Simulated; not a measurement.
## Calculated gradients around a point defect for Na2S with potassium replacing Na

Defect: potassium replacing Na, neutral cell, 24 atoms; a supercell of Na2S (space group Pnma) built from a computed structure from the Materials Project (it need not be an observed phase), with all atoms left at the host's positions.

Space group Cm (No. 8); a = 14.1279, b = 8.5854, c = 10.9075 Å, β = 130.36°.

```
site  Wyckoff  site symmetry       x       y       z
 Na1       4b              1  0.5160  0.2500  0.9271
   K       2a              m  0.3015  0.5000  0.8320
 Na4       2a              m  0.3015  0.0000  0.8320
 Na5       2a              m  0.9695  0.0000  0.6680
 Na6       2a              m  0.9695  0.5000  0.6680
 Na7       2a              m  0.6610  0.0000  0.4271
 Na8       2a              m  0.1610  0.0000  0.4271
 Na9       4b              1  0.4485  0.2500  0.1680
Na11       2a              m  0.7340  0.0000  0.0729
Na12       2a              m  0.2340  0.0000  0.0729
Na13       4b              1  0.5890  0.2500  0.5729
Na15       4b              1  0.7805  0.7500  0.3320
 S17       4b              1  0.1923  0.7500  0.8877
 S19       4b              1  0.3046  0.2500  0.6123
 S21       2a              m  0.9454  0.0000  0.3877
 S22       2a              m  0.4454  0.0000  0.3877
 S23       2a              m  0.5577  0.0000  0.1123
 S24       2a              m  0.5577  0.5000  0.1123
```

One atom of each set is listed; the run and its k-mesh use a cell of 24 atoms with edges of 9.35, 10.91, 8.27 Å.

All values are calculated (DFT, PBE, plane waves and PAW, scalar-relativistic, 420 eV cutoff, Γ-centred 3×3×3 k-points, Fermi–Dirac smearing 0.01 eV), not measured.

Conventions: |V_zz| ≥ |V_yy| ≥ |V_xx|, η = (V_xx − V_yy)/V_zz, C_Q = eQV_zz/h.

Moments used: Q(39K) = 60.30 mb; Q(33S) = -69.40 mb; Q(23Na) = 104.0 mb.

The last gradient column comes from a run on the pure host: its own cell of 12 atoms at the same lattice, PBE, 4×7×4 k-points, atoms as given. Small differences can come from the two k-meshes.

Q: What gradients do the nuclei at and around the defect feel?

A: The run is not spin-polarised.

```csv
site,atoms alike,distance (Å),V_zz (10²¹ V/m²),η,C_Q (MHz),V_zz (η) in the pure host
K,1,0.00,1.45,0.12,2.11,Na 0.41 (0.02)
S24,1,2.85,-2.07,0.24,3.48,0.59 (0.87)
S17,2,2.93,-2.46,0.35,4.12,0.59 (0.87)
S19,2,3.24,-1.23,0.66,2.06,0.59 (0.87)
Na13,2,3.26,-0.58,0.25,-1.47,-0.59 (0.37)
Na1,2,3.29,-0.63,0.45,-1.59,-0.59 (0.37)
Na11,1,3.33,-0.59,0.53,-1.48,-0.59 (0.37)
Na7,1,3.48,-0.56,0.44,-1.42,-0.59 (0.37)
Na9,2,3.53,0.43,0.09,1.07,0.41 (0.02)
S23,1,5.15,0.59,0.89,-0.989,0.59 (0.87)
Na15,2,5.69,0.40,0.10,1.02,0.41 (0.02)
```

The nearest sites are listed, then the nearest (where missing) and the farthest of each element: 11 of 18 sites, with |V_zz| up to 0.69 on the others.

Against the pure host, among the host's own atoms, the gradient tensor moves most on S24 at 2.85 Å, by 2.54 along its most changed direction (V_zz from 0.59 to -2.07); on Na15, the farthest listed (5.69 Å), it moves by 0.03. On S17 and S19 the largest value lies along another axis than in the host, so the two V_zz can't be compared directly.

The impurity has 5 S at 2.85–3.24 Å.

The defect repeats with the cell of 24 atoms, so it feels its images. S23 and Na15 lie about as near to a second image as to the first, so V_zz and η there (zeros too) aren't those beside a lone defect. The neighbours have not yet relaxed around the defect (largest force 0.70 eV/Å), and relaxing can change the values around it severalfold. Where η is near 1 the sign of V_zz means little.

Time and hardware: of two timed runs behind this (inputs of 12 to 24 atoms), the shorter took 67 s of wall time and the longer 99 s, on one thread of Arm Neoverse N1 or Arm Neoverse V1. Launch command: `dft run input.yaml --threads 1 --pin off --max-ram 3072MiB --backend cpu --events-out ev --progress --plain --runs-dir out`. The machines were shared with other jobs. The program was a development build.
